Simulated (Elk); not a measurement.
# In: single point with PBEsol

In:

```
CELL_PARAMETERS angstrom
-1.64299 1.57678 2.43209
1.65802 -1.63180 2.47812
1.65199 1.64080 -2.46824
ATOMIC_POSITIONS crystal
In 0.99147 0.00315 0.99997
```

The cell isn't the ideal one: cell strained at random at fixed volume.

```yaml
Program: Elk 11.2.3 (patched build)
Task: single point
Functional: PBEsol
Potentials_or_basis: APW+lo converged
rgkmax: 10
k_mesh: 11 × 11 × 11
Occupations: fermi-dirac, width 0.05 eV
Spin: no spin polarisation
```

```yaml
Band_gap_on_the_k_mesh: none (metal or under the smearing width)
Density_of_states_at_the_Fermi_level: 0.54 states/eV per cell
```

Levels at points of the mesh, in eV from the Fermi level:
```
           k point  band 7  band 8  band 9  band 10  band 11  band 12
(0.00, 0.00, 0.00)  -14.42  -14.34   -9.57    10.09    10.48    10.88
```

Wall time 3.5 min on 2 threads of Arm Neoverse V2, on a shared host, peak memory 0.2 GiB.

Caveat: some core charge leaks from the spheres.
